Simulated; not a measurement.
A plane-wave DFT run (scalar-relativistic PAW potentials unless the input names others): input and command.

```yaml
crystal:
  lattice:
    - [3.1722208063, 0.0, 0.0]
    - [-1.5861104031, 2.7472238047, 0.0]
    - [0.0, 0.0, 5.1427755687]
  atoms:
    - { symbol: Al, position: [0.0, 0.0, 0.9992953871] }
    - { symbol: Ga, position: [0.6666666667, 0.3333333333, 0.4972710437] }
    - { symbol: "N", position: [0.6666666667, 0.3333333333, 0.1116634319] }
    - { symbol: "N", position: [0.0, 0.0, 0.6281701472] }
basis:
  ecutwfc: 420
kpoints:
  mp_grid: { grid: [12, 12, 6] }
hamiltonian:
  xc: pbe
scf:
  occupations: { method: fixed }
  max_iter: 80
output:
  forces: true
  eigenvalues: true
  stress: true
relax:
  adjacent_minimum: "off"
  f_tol: 0.001
  max_steps: 60
  cell: { stress_tol: 0.01 }
magnetization:
  spin_polarized: true
  initial_magnetization: 40
```

```bash
dft run input.yaml --threads 1 --pin off --max-ram 3072MiB --backend cpu --events-out ev --progress --plain --runs-dir out
```

Question: What is wrong with this input?

Answer: The program refuses it, because of an impossible spin (magnetization: not typed → {"spin_polarized": true, "initial_magnetization": 40}). Without that key it is accepted.

Abridged log:
```
Error: inconsistent input (scf.occupations.method, magnetization): a σ = 0 step fill (method: fixed, or a smearing width below the step floor) with no hard lock on the total moment puts the same N_el/2 bands in each spin channel, which gives a total moment of zero, but the starting moments sum to +40.0000 μB; make the starting moments (crystal.atoms[].spin / magnetization.per_species / magnetization.initial_magnetization) sum to zero, or set magnetization.spin_locking.lock_magnetization: hard with an even integer magnetization.initial_magnetization, or use a smearing method with a finite width ...
```